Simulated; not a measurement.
**Defect calculation, host TaN**

These are results of an electronic-structure code, DFT PBE, scalar-relativistic, plane waves, PAW, not measurements. (420 eV cutoff, 5×5×5 k-mesh, Gaussian smearing of 0.10 eV, no spin polarisation)

Host crystal, relaxed:

```yaml
crystal:
  lattice:
    - [2.95018, 0.00000, 0.00000]
    - [-1.47509, 2.55493, 0.00000]
    - [0.00000, 0.00000, 2.89777]
  atoms:
    - { symbol: Ta, position: [0.33333, 0.66667, 0.50000] }
    - { symbol: N, position: [0.00000, 0.00000, 0.00000] }
```

Supercell of 32 atoms, rows in host cell vectors: 2 1 -2; 2 1 2; -2 -3 0. Atoms relax at the host's cell, keeping the symmetry that the supercell leaves at the site. The cell is small, so energies carry finite-size errors of tenths of an eV. The host is a metal. Atoms are taken from and returned to the elements' standard states.

Spin-orbit coupling is left out, which matters for the bands and energies of heavy elements.

The defect is an interstitial at (0.667, 0.333, 0.250) of the host cell.

```json
{"charge": "0", "E_f at the valence band top (eV)": "0.40", "moment (μB)": "0.00", "largest move (Å)": "0.72", "atoms near the site": "3 Ta at 1.86 Å, 4 N at 2.35 Å, 2 N at 2.36 Å"}
```

Which element is it? Judge by the nearest distance in charge 0 and covalent radii.
A. Cu
B. Li
C. O
D. Ni
E. K

C. The nearest neighbour is Ta at 1.86 Å, and the summed covalent radii with Ta are 3.02 Å for Cu, 3.73 Å for K, 2.98 Å for Li, 2.94 Å for Ni, 2.36 Å for O, so O fits best. Bonds can miss such sums by a tenth of an ångström or more.

This form isn't the usual stable structure of the compound.

Run times: 5 of the runs behind this took 4 s to 12 min of wall time each (median 39 s), on 1 to 4 threads of Arm Neoverse V1 (where recorded). Among them: PBE single point (32 atoms), 81 s on 4 threads; PBE relaxation (33 atoms), 12 min on 4 threads. The times give a sense of scale, and aren't a controlled comparison. Some machines were shared, and the program was a development build.
